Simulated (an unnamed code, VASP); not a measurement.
# Cross-check of Ba2MnMoO6 between VASP and the unnamed code, part 2 of 3

Wanted: the spread between two codes on one cell, functional and k mesh. Of the first pair: The two relaxations start from unlike cells of this crystal (the structure described is the unnamed code's start), so only their ends are compared.

VASP 6.6.1 and the unnamed code.

So far: The structure; the unnamed code: relaxation of cell and atoms, PBEsol.

**3. VASP: relaxation of cell and atoms, PBEsol**

Level of this step: PBEsol, spin-polarised from a ferromagnetic start; plane waves and PAW (Ba_sv, Mn_pv, Mo_sv, O) (VASP).

Its own start cell and the same functional, mesh and smearing now go to VASP, with its own data sets.

Lines of VASP's logs that name or quote its potential files are left out.

Input file INCAR:

```
SYSTEM = Ba2MnMoO6
PREC = Accurate
ENCUT = 600
EDIFF = 1E-07
NELM = 200
ISMEAR = -1
SIGMA = 0.05
LREAL = .FALSE.
ALGO = Normal
GGA = PS
NBANDS = 58
ISPIN = 2
MAGMOM = -0 -0 3.1 -0.2 0.02 0.02 0.02 0.02 0.02 0.02
LASPH = .TRUE.
LMAXMIX = 4
LORBIT = 11
LWAVE = .FALSE.
LCHARG = .FALSE.
ISIF = 3
IBRION = 2
NSW = 80
EDIFFG = -0.005
GGA_COMPAT = .FALSE.
NELMIN = 4
KPAR = 2
```

Input file POSCAR:

```
Ba2MnMoO6
1.0
    0.0000000000      4.0105404059      4.0105404059
    4.0105404059      0.0000000000      4.0105404059
    4.0105404059      4.0105404059      0.0000000000
Ba Mn Mo O
2 1 1 6
Direct
    0.2500000000      0.2500000000      0.2500000000
    0.7500000000      0.7500000000      0.7500000000
    0.0000000000      0.0000000000      0.0000000000
    0.5000000000      0.5000000000      0.5000000000
    0.7438459164      0.2561540836      0.2561540836
    0.2561540836      0.7438459164      0.2561540836
    0.2561540836      0.7438459164      0.7438459164
    0.7438459164      0.2561540836      0.7438459164
    0.2561540836      0.2561540836      0.7438459164
    0.7438459164      0.7438459164      0.2561540836
```

Input file KPOINTS:

```
Automatic mesh
0
Gamma
6 6 6
0 0 0
```

The projector-augmented-wave data sets are Ba_sv, Mn_pv, Mo_sv and O (PBE family, release 64).

On the command line:

```bash
> mpirun -np 2 vasp_std
```

Numbers of over 12 decimals in the logs are rounded to 6 here.

The log of the run:

```text
[banner, memory and clock lines left out]
running    2 mpi-ranks, on    1 nodes
 distrk:  each k-point on    1 cores,    2 groups
 distr:  one band on    1 cores,    1 groups

 POSCAR found type information on POSCAR BaMnMoO
 POSCAR found :  4 types and      10 ions
|                                                                             |
|               ----> ADVICE to this user running VASP <----                  |
|                                                                             |
|     You enforced a specific xc type in the INCAR file but a different       |
|     [... a line on the potential file left out ...]
|     I HOPE YOU KNOW WHAT YOU ARE DOING!                                     |
|                                                                             |

 LDA part: xc-table for (Slater+PW92), standard interpolation
 POSCAR, INCAR and KPOINTS ok, starting setup
 FFT: planning ... GRIDC
 FFT: planning ... GRID_SOFT
 FFT: planning ... GRID
 WAVECAR not read
 entering main loop
       N       E                     dE             d eps       ncg     rms          rms(c)
DAV:   1     0.894033285847E+03    0.89403E+03   -0.47828E+04  3792   0.163E+03
DAV:   2    -0.166376139324E+02   -0.91067E+03   -0.85660E+03  4052   0.431E+02
DAV:   3    -0.953066783572E+02   -0.78669E+02   -0.76913E+02  4522   0.134E+02
DAV:   4    -0.978936447032E+02   -0.25870E+01   -0.25610E+01  5130   0.214E+01
DAV:   5    -0.979629860109E+02   -0.69341E-01   -0.69244E-01  4976   0.294E+00    0.582E+01
DAV:   6    -0.107925137106E+03   -0.99622E+01   -0.17054E+02  4428   0.643E+01    0.780E+01
DAV:   7    -0.828968641721E+02    0.25028E+02   -0.75758E+01  4484   0.747E+01    0.308E+01
DAV:   8    -0.838349149506E+02   -0.93805E+00   -0.64265E+01  4938   0.216E+01    0.197E+01
DAV:   9    -0.811524190663E+02    0.26825E+01   -0.25909E+00  4286   0.100E+01    0.908E+00
DAV:  10    -0.806231100135E+02    0.52931E+00   -0.12887E+00  4780   0.508E+00    0.467E+00
DAV:  11    -0.806928368036E+02   -0.69727E-01   -0.13595E-01  4322   0.161E+00    0.390E+00
DAV:  12    -0.808068963710E+02   -0.11406E+00   -0.77446E-02  4688   0.128E+00    0.467E+00
DAV:  13    -0.807880258193E+02    0.18871E-01   -0.40203E-03  4236   0.334E-01    0.471E+00
DAV:  14    -0.806527207297E+02    0.13531E+00   -0.72771E-02  4514   0.170E+00    0.402E+00
[...]
DAV:  27    -0.803230719968E+02   -0.28504E-03   -0.17083E-04  4284   0.949E-02    0.281E-01
DAV:  28    -0.803229214120E+02    0.15058E-03   -0.41946E-04  4466   0.681E-02    0.116E-01
DAV:  29    -0.803229325145E+02   -0.11102E-04   -0.50672E-05  4322   0.278E-02    0.458E-02
DAV:  30    -0.803230241066E+02   -0.91592E-04   -0.12537E-04  4382   0.442E-02    0.213E-01
DAV:  31    -0.803229288303E+02    0.95276E-04   -0.14799E-04  4314   0.452E-02    0.488E-02
DAV:  32    -0.803229288988E+02   -0.68478E-07   -0.68744E-06  4160   0.108E-02    0.862E-03
DAV:  33    -0.803229290737E+02   -0.17490E-06   -0.18713E-07  3274   0.231E-03    0.850E-03
DAV:  34    -0.803229289795E+02    0.94192E-07   -0.12052E-07  2146   0.149E-03
   1 F= -.80322929E+02 E0= -.80292212E+02  d E =-.803229E+02  mag=    -0.0002
[...]
2 F= -.80522660E+02 E0= -.80495358E+02  d E =-.199731E+00  mag=    -0.0000
[...]
3 F= -.80545066E+02 E0= -.80516975E+02  d E =-.222137E+00  mag=     0.0000
[...]
4 F= -.80565363E+02 E0= -.80537710E+02  d E =-.202970E-01  mag=    -0.0000
[...]
5 F= -.80582770E+02 E0= -.80554935E+02  d E =-.377044E-01  mag=    -0.0000
[...]
6 F= -.80582885E+02 E0= -.80554937E+02  d E =-.114680E-03  mag=     0.0000
 trial-energy change:   -0.000115  1 .order   -0.000111   -0.000611    0.000390
 step:   0.5397(harm=  0.5346)  dis= 0.00066  next Energy=   -80.582960 (dE=-0.189E-03)
 bond charge predicted
       N       E                     dE             d eps       ncg     rms          rms(c)
DAV:   1    -0.805837718264E+02   -0.88675E-03   -0.22877E-02  3712   0.871E-01    0.319E-01
DAV:   2    -0.805868082982E+02   -0.30365E-02   -0.22102E-02  3968   0.671E-01    0.751E-01
DAV:   3    -0.805830433498E+02    0.37649E-02   -0.16517E-02  4128   0.541E-01    0.107E-01
DAV:   4    -0.805829707779E+02    0.72572E-04   -0.56432E-04  4278   0.885E-02    0.361E-02
DAV:   5    -0.805829561998E+02    0.14578E-04   -0.30984E-05  4796   0.410E-02    0.251E-02
DAV:   6    -0.805829646829E+02   -0.84831E-05   -0.21256E-05  5034   0.191E-02    0.617E-02
DAV:   7    -0.805829569309E+02    0.77520E-05   -0.87638E-06  4702   0.114E-02    0.173E-02
DAV:   8    -0.805829564973E+02    0.43359E-06   -0.37472E-06  4454   0.800E-03    0.612E-03
DAV:   9    -0.805829575139E+02   -0.10166E-05   -0.51283E-07  4130   0.312E-03    0.154E-03
DAV:  10    -0.805829575870E+02   -0.73082E-07   -0.19807E-08  1970   0.788E-04
   7 F= -.80582958E+02 E0= -.80555053E+02  d E =-.187289E-03  mag=    -0.0000
 curvature:  -0.31 expect dE=-0.218E-07 dE for cont linesearch -0.542E-12
 trial: gam=-0.00361 g(F)=  0.539E-07 g(S)=  0.167E-07 ort = 0.376E-07 (trialstep = 0.808E+00)
 search vector abs. value=  0.809E-07
 reached required accuracy - stopping structural energy minimisation
```

Parts of OUTCAR (step 3):

```text
ion  position               nearest neighbor table
   1  0.250  0.250  0.250-   5 2.84   6 2.84   9 2.84   7 2.84   8 2.84   9 2.84   6 2.84   7 2.84
                            10 2.84   5 2.84   8 2.84  10 2.84   3 3.47   4 3.47   3 3.47   3 3.47
   2  0.750  0.750  0.750-   6 2.84   7 2.84   9 2.84   5 2.84   8 2.84   9 2.84   5 2.84   6 2.84
                            10 2.84   7 2.84   8 2.84  10 2.84   4 3.47   3 3.47   4 3.47   4 3.47
   3  0.000  0.000  0.000-   5 2.05   6 2.05   7 2.05   8 2.05   9 2.05  10 2.05   1 3.47   2 3.47
                             2 3.47   2 3.47   2 3.47   1 3.47   1 3.47   1 3.47
   4  0.500  0.500  0.500-   5 1.96   6 1.96   7 1.96   8 1.96   9 1.96  10 1.96   1 3.47   2 3.47
                             1 3.47   1 3.47   1 3.47   2 3.47   2 3.47   2 3.47
   5  0.744  0.256  0.256-   4 1.96   3 2.05   1 2.84   1 2.84   2 2.84   2 2.84
   6  0.256  0.744  0.256-   4 1.96   3 2.05   1 2.84   1 2.84   2 2.84   2 2.84
   7  0.256  0.744  0.744-   4 1.96   3 2.05   2 2.84   1 2.84   1 2.84   2 2.84
   8  0.744  0.256  0.744-   4 1.96   3 2.05   2 2.84   1 2.84   1 2.84   2 2.84
   9  0.256  0.256  0.744-   4 1.96   3 2.05   1 2.84   1 2.84   2 2.84   2 2.84
  10  0.744  0.744  0.256-   4 1.96   3 2.05   2 2.84   1 2.84   1 2.84   2 2.84

  LATTYP: Found a face centered cubic cell.
 ALAT       =     8.0210808118

 Subroutine GETGRP returns: Found 48 space group operations
 (whereof 48 operations were pure point group operations)

The static configuration has the point symmetry O_h .

 Found     16 irreducible k-points:

   k-points           NKPTS =     16   k-points in BZ     NKDIM =     16   number of bands    NBANDS=     58

   dimension x,y,z NGX =    48 NGY =   48 NGZ =   48
   dimension x,y,z NGXF=    96 NGYF=   96 NGZF=   96

   ENCUT  =  600.0 eV  44.10 Ry    6.64 a.u.  11.33 11.33 11.33*2*pi/ulx,y,z

   NELECT =      83.0000    total number of electrons

 k-points in reciprocal lattice and weights: Automatic mesh
   0.00000000  0.00000000  0.00000000       0.005
   0.16666667  0.00000000  0.00000000       0.037
   0.33333333  0.00000000  0.00000000       0.037
   0.50000000  0.00000000  0.00000000       0.019
   0.16666667  0.16666667  0.00000000       0.028
   0.33333333  0.16666667  0.00000000       0.111
   0.50000000  0.16666667  0.00000000       0.111
  -0.33333333  0.16666667  0.00000000       0.111
  -0.16666667  0.16666667  0.00000000       0.056
[...]
-0.33333333  0.33333333  0.16666667       0.111
  -0.33333333  0.50000000  0.16666667       0.056

 average (electrostatic) potential at core
       1 -32.1299       2 -32.1299       3 -68.9054       4 -77.3935       5 -69.5653
       6 -69.5653       7 -69.5653       8 -69.5653       9 -69.5653      10 -69.5653

 E-fermi :   6.2808

 spin component 1
 k-point     1 :       0.0000    0.0000    0.0000
  band No.  band energies     occupation
    ...
     38       3.9537      1.00000
     39       3.9537      1.00000
     40       4.7849      1.00000
     41       4.7849      1.00000
     42       4.7849      1.00000
     43       6.8689      0.00001
     44       6.8690      0.00001
     45       7.6043      0.00000
     46       7.6044      0.00000
     47       7.6044      0.00000
    ...

 k-point     2 :       0.1667    0.0000    0.0000
  band No.  band energies     occupation
    ...
     38       3.7560      1.00000
     39       3.8647      1.00000
     40       5.0942      1.00000
     41       5.1642      1.00000
     42       5.1642      1.00000
     43       7.2183      0.00000
     44       7.2183      0.00000
     45       7.4808      0.00000
     46       7.4845      0.00000
     47       7.4846      0.00000
    ...

 k-point     3 :       0.3333    0.0000    0.0000
  band No.  band energies     occupation
    ...
     38       3.3795      1.00000
     39       3.6311      1.00000
     40       5.6696      1.00000
     41       5.7668      0.99997
     42       5.7669      0.99997
     43       7.1378      0.00000
     44       7.1494      0.00000
     45       7.1494      0.00000
     46       7.9258      0.00000
     47       7.9258      0.00000
    ...

 k-point     4 :       0.5000    0.0000    0.0000
  band No.  band energies     occupation
    ...
     38       3.2620      1.00000
     39       3.3793      1.00000
     40       6.0921      0.97756
     41       6.1440      0.93919
     42       6.1440      0.93914
     43       6.8144      0.00002
     44       6.8552      0.00001
     45       6.8552      0.00001
     46       8.3194      0.00000
     47       8.3194      0.00000
    ...

 k-point     5 :       0.1667    0.1667    0.0000
  band No.  band energies     occupation
    ...
     38       3.6711      1.00000
     39       3.9296      1.00000
     40       4.8122      1.00000
     41       5.4374      1.00000
     42       5.4374      1.00000
     43       6.8722      0.00001
     44       7.4465      0.00000
     45       7.4465      0.00000
     46       7.5137      0.00000
     47       7.5757      0.00000
    ...

 k-point     6 :       0.3333    0.1667    0.0000
  band No.  band energies     occupation
    ...
     38       3.4089      1.00000
     39       3.7993      1.00000
     40       5.1787      1.00000
     41       5.9145      0.99934
     42       5.9220      0.99924
     43       7.1886      0.00000
     44       7.2262      0.00000
     45       7.2697      0.00000
     46       7.3317      0.00000
     47       8.0556      0.00000
    ...

  Total        0.0010730      0.0010730      0.0010730      0.0000000     -0.0000000      0.0000000
  in kB        0.0140535      0.0140535      0.0140535      0.0000000     -0.0000000      0.0000000
  external PRESSURE =       0.0140535 kB  Pullay stress =       0.0000000 kB

  energy-cutoff  :      600.00
  volume of cell :      122.33
      direct lattice vectors                 reciprocal lattice vectors
     0.000000000  3.940027500  3.940027500    -0.126902668  0.126902668  0.126902668
     3.940027500  0.000000000  3.940027500     0.126902668 -0.126902668  0.126902668
     3.940027500  3.940027500  0.000000000     0.126902668  0.126902668 -0.126902668

 POSITION                                       TOTAL-FORCE (eV/Angst)
 -----------------------------------------------------------------------------------
      1.97001      1.97001      1.97001        -0.000000      0.000000     -0.000000
      5.91004      5.91004      5.91004        -0.000000     -0.000000     -0.000000
      0.00000      0.00000      0.00000         0.000000     -0.000000      0.000000
      3.94003      3.94003      3.94003         0.000000     -0.000000     -0.000000
      1.97118      3.94003      3.94003        -0.000432     -0.000000     -0.000000
      3.94003      1.97118      3.94003         0.000000     -0.000432     -0.000000
      5.90888      3.94003      3.94003         0.000432     -0.000000      0.000000
      3.94003      5.90888      3.94003         0.000000      0.000432      0.000000
      3.94003      3.94003      1.97118         0.000000     -0.000000     -0.000432
      3.94003      3.94003      5.90888         0.000000     -0.000000      0.000432
 -----------------------------------------------------------------------------------
    total drift:                               -0.000000     -0.000000     -0.000000

  FREE ENERGIE OF THE ION-ELECTRON SYSTEM (eV)
  ---------------------------------------------------
  free  energy   TOTEN  =       -80.5829575870 eV

  energy  without entropy=      -80.5271482348  energy(sigma->0) =      -80.55505291

 reached required accuracy - stopping structural energy minimisation

 total charge
# of ion       s       p       d       tot
------------------------------------------
    1        2.004   5.637   0.368   8.009
    2        2.004   5.637   0.368   8.009
    3        0.283   6.342   5.064  11.689
    4        2.346   6.321   3.690  12.357
    5        1.553   3.451   0.000   5.004
    6        1.553   3.451   0.000   5.004
    7        1.553   3.451   0.000   5.004
    8        1.553   3.451   0.000   5.004
    9        1.553   3.451   0.000   5.004
   10        1.553   3.451   0.000   5.004
--------------------------------------------------
tot         15.956  44.644   9.489  70.089

 magnetization (x)
# of ion       s       p       d       tot
------------------------------------------
    1       -0.000  -0.000  -0.000  -0.000
    2       -0.000  -0.000  -0.000  -0.000
    3        0.000   0.000  -0.000  -0.000
    4       -0.000  -0.000   0.000   0.000
    5        0.000   0.000   0.000   0.000
    6        0.000   0.000   0.000   0.000
    7        0.000   0.000   0.000   0.000
    8        0.000   0.000   0.000   0.000
    9        0.000   0.000   0.000   0.000
   10        0.000   0.000   0.000   0.000
--------------------------------------------------
tot         -0.000   0.000  -0.000  -0.000

[... 2 further parts left out ...]
```

The moments of VASP's start collapse, so its state is non-magnetic. Harder data sets than Ba_sv exist (the GW ones), and pressures, volumes and forces can shift noticeably with them. Oxides and halides of Mn are often magnetic insulators, and a metal at this level, without U or exact exchange, may be an artefact.

**4. Side by side**

Known differences besides the potentials themselves: VASP starts from the moments at which the unnamed code ended; the data sets hold 85 valence electrons in the unnamed code (on its PAW soft_1 files) and 83 in VASP; the cutoff is 420 eV in the unnamed code and 600 eV in VASP; the unnamed code makes its cores anew for this functional, VASP keeps those of its PBE data sets; the unnamed code adds a Pulay correction to the stress that steers its cell, VASP none; site moments are counted in spheres of each program's own size. Total energies have different zeros and are not compared.

Compared:

| quantity | unnamed code | VASP | difference |
| --- | --- | --- | --- |
| volume (Å³) | 126.97 | 122.33 | +3.79 % |
| edge a after relaxation, in the typed setting (Å) | 5.642 | 5.572 | +1.25 % |
| total moment (μB) | 3.28 | 0.00 | +3.28 |
| moment on Mn3 (μB) | 3.10 | 0.00 | +3.10 |
| moment on Mo4 (μB) | -0.20 | 0.00 | -0.20 |

The two runs ended with unlike total or site moments, perhaps in different magnetic states: the unnamed code left the typed order; the other differences may follow from that, so they don't measure the programs' precision.

**5. The unnamed code: relaxation of cell and atoms, PBEsol, DFT+U**

The relaxed volume is the usual yardstick between codes: in a stiff, nearly cubic crystal its relative difference is about their pressure difference at one cell divided by the bulk modulus.

The cell is taken from a series of runs on this material, whose earlier steps may have relaxed, scaled, displaced or heated it; both programs get it as it stands.

Input file input.yaml:

```yaml
crystal:
  lattice:
    - [0.0, 4.084, 4.084]
    - [4.084, 0.0, 4.084]
    - [4.084, 4.084, 0.0]
  atoms:
    - { symbol: Ba, position: [0.25, 0.25, 0.25] }
    - { symbol: Ba, position: [0.75, 0.75, 0.75] }
    - { symbol: Mn, position: [0.0, 0.0, 0.0], spin: 4.0 }
    - { symbol: Mo, position: [0.5, 0.5, 0.5], spin: 1.0 }
    - { symbol: O, position: [0.7357, 0.2643, 0.2643] }
    - { symbol: O, position: [0.2643, 0.7357, 0.2643] }
    - { symbol: O, position: [0.2643, 0.7357, 0.7357] }
    - { symbol: O, position: [0.7357, 0.2643, 0.7357] }
    - { symbol: O, position: [0.2643, 0.2643, 0.7357] }
    - { symbol: O, position: [0.7357, 0.7357, 0.2643] }
magnetization:
  spin_polarized: true
kpoints:
  mp_grid: { grid: [6, 6, 6] }
scf:
  occupations: { method: fermi_dirac, width: 0.05 }
hamiltonian:
  xc: pbesol
  pseudopotentials: { kind: paw, paw: { folder: soft_1 }, xc_functional: pbe }
  hubbard:
    sites: [{ species: Mn, l: d, u_eff: 3.9 }]
    projectors: ortho-atomic
relax:
  f_tol: 0.01
  max_steps: 60
  cell: { stress_tol: 0.02 }
output:
  forces: true
  stress: true
```

On the command line:

```bash
> dft run input.yaml --threads 4 --pin off --max-ram 16384MiB --backend cpu --events-out ev --progress --plain --runs-dir out
```

The log of the run:

```text
[...]
Crystal: 10 atoms, lattice volume = 136.235 Å³
Basis set: ecut = 420 eV, 2685 PW (Γ), exchange–correlation on 80×80×80 points (8 copies of the dense FFT grid, shifted against one another)
Bands: 55, of which v1, the nominal top of the filled ones, is band 43 counted from 1 (42 counted from 0)
Symmetry: 48 space group operations
[...]
- { symbol: Mo, position: [0.500000, 0.500000, 0.500000] }
    - { symbol: O, position: [0.735198, 0.264802, 0.264802] }
    - { symbol: O, position: [0.264802, 0.735198, 0.264802] }
    - { symbol: O, position: [0.264802, 0.735198, 0.735198] }
    - { symbol: O, position: [0.735198, 0.264802, 0.735198] }
    - { symbol: O, position: [0.264802, 0.264802, 0.735198] }
    - { symbol: O, position: [0.735198, 0.735198, 0.264802] }
[key lines of the parts left out:]
SCF converged after 5 iterations
Magnetization: 5.0000 μB (45.0000 up, 40.0000 down)
Free energy (F): -23864.965368 eV
Fermi energy:    11.731383 eV
P = ⅓ Tr σ = -0.0009 GPa (-0.009 kbar)
```

Elapsed: 34 s, on 4 threads of Arm Neoverse V1, shared host; peak memory 0.73 GiB.

(Part 2 of 3 ends here.)

[Lines on the potential files, build, host, timing and source positions are cut from VASP's logs without a mark.]

[Logs are printed without paths, hosts, clocks, repeated set-up lines and the standing remarks that a program may print on its own settings, such as how far it seeks lower states.]

[Hosts, paths, dates, database ids (printed as entryN), source tags and the programs' standing remarks are cut or masked in the printed files.]

[VASP runs that did not converge can be left out without a line of their own.]
